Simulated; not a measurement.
Wanted: the native input for a run.

* Task: relaxation of cell and atoms
* Functional: BLYP
* Dispersion: D4
* Potentials or basis: built-in PAW
* Cutoff: 420 eV (not typed: the program's choice for these potentials)
* k mesh: 7 × 7 × 7
* Occupations: fermi-dirac, width 0.05 eV
* Spin: collinear spin, ferromagnetic start
* Starting moments: [0.0, 3.0, 0.0, 0.0, 0.0] μB

BaFeO3:

```xyz
5
Lattice="4.0200 0.0000 0.0000 0.0000 4.0200 0.0000 0.0000 0.0000 4.0200" Properties=species:S:1:pos:R:3 pbc="T T T"
Ba    0.0000    0.0000    0.0000
Fe    2.0100    2.0100    2.0100
O     2.0100    0.0000    2.0100
O     0.0000    2.0100    2.0100
O     2.0100    2.0100    0.0000
```

The input as run:

input.yaml

```yaml
crystal:
  lattice:
    - [4.02, 0.0, 0.0]
    - [0.0, 4.02, 0.0]
    - [0.0, 0.0, 4.02]
  atoms:
    - { symbol: Ba, position: [0.0, 0.0, 0.0] }
    - { symbol: Fe, position: [0.5, 0.5, 0.5], spin: 3.0 }
    - { symbol: O, position: [0.5, 0.0, 0.5] }
    - { symbol: O, position: [0.0, 0.5, 0.5] }
    - { symbol: O, position: [0.5, 0.5, 0.0] }
hamiltonian:
  xc: blyp
  pseudopotentials: { kind: paw }
  dispersion: d4
magnetization:
  spin_polarized: true
kpoints:
  mp_grid: { grid: [7, 7, 7] }
scf:
  occupations: { method: fermi_dirac, width: 0.05 }
output:
  forces: true
  stress: true
  write_density: true
  write_potential: true
  elf: true
  volumetric_format: npy
relax:
  f_tol: 0.01
  max_steps: 40
  cell: { stress_tol: 0.05 }
```

Potentials or basis: built-in PAW.

Command:

```bash
$ dft run input.yaml --threads 2 --pin off --max-ram 5632MiB --backend cpu --events-out ev --progress --plain --runs-dir out
```

It gave:

The relaxed volume is 12.48 Å³/atom. The relaxed cell is a = 3.966 Å, b = 3.966 Å, c = 3.966 Å, α = 90.00°, β = 90.00°, γ = 90.00°, the space group after relaxing (to 0.05 Å) is Pm-3m (No. 221) and the energy gained by relaxing is 8.8 meV/atom. The ionic steps are 7. The pressure after relaxing is 0.0 GPa. The band gap on the k mesh is none (metal or under the smearing width). The net moment is 3.80 μB per cell and the absolute moment is 3.85 μB per cell. The site moments are Ba +0.01; Fe +2.90; O +0.19 μB.

Caveat: the plane-wave basis is chosen anew once the cell has moved, so the energies of steps on either side of that aren't comparable; the pressure holds a Pulay correction of +0.7 GPa for the finite cutoff; a cell with one magnetic atom can't hold antiferromagnetic order, which such compounds often take; semilocal functionals often make such compounds metallic where correlation or magnetic order opens a gap, which also shifts bond lengths; pairwise dispersion overbinds metals, which lowers pressure and volume; the PAW data sets come from PBE, with cores solved anew for the run's functional, which leaves a small shift of forces and pressure.

It took 7.6 s on 2 threads of AMD EPYC 9R45 96-Core Processor (Zen 5), with other jobs on the host, peak memory 0.49 GiB.
